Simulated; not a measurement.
CsAu:

```xyz
2
Lattice="4.2580 0.0000 0.0000 0.0000 4.2580 0.0000 0.0000 0.0000 4.2580" Properties=species:S:1:pos:R:3 pbc="T T T"
Au    0.0000    0.0000    0.0000
Cs    2.1290    2.1290    2.1290
```

Base run:

| Property | Result |
| --- | --- |
| Program | unnamed code |
| Functional | HSE06 |
| Potentials or basis | built-in PAW |
| Cutoff | 420 eV (not typed: the program's choice for these potentials) |
| k mesh | 4 × 4 × 4 |
| Occupations | fermi-dirac, width 0.05 eV |
| Spin | no spin polarisation |

Its results: band gap on the k mesh 1.16 eV, indirect (least direct gap 1.80 eV); pressure 1.1 GPa.

Question: The run is repeated on the same cell with these changes: functional from HSE06 to PBE0. What comes out?

Answer: Band gap on the k mesh 1.76 eV, indirect (least direct gap 2.40 eV); pressure 1.1 GPa.

Caveats: spin-orbit coupling is left out, which moves the levels of the heavy elements; the PAW data sets come from PBE, with cores solved anew for the run's functional, which leaves a small shift of forces and pressure; the thresholds are loose for stress.

Wall times with 2 atoms in the input: HSE06 band structure, 19 s; PBE0 band structure, 20 s. They ran on one NVIDIA H100 GPU, with 2 threads of AMD EPYC 7R13 (Zen 3). This isn't a like-for-like benchmark. The hosts were shared, so the times are rough. The program was a development build.
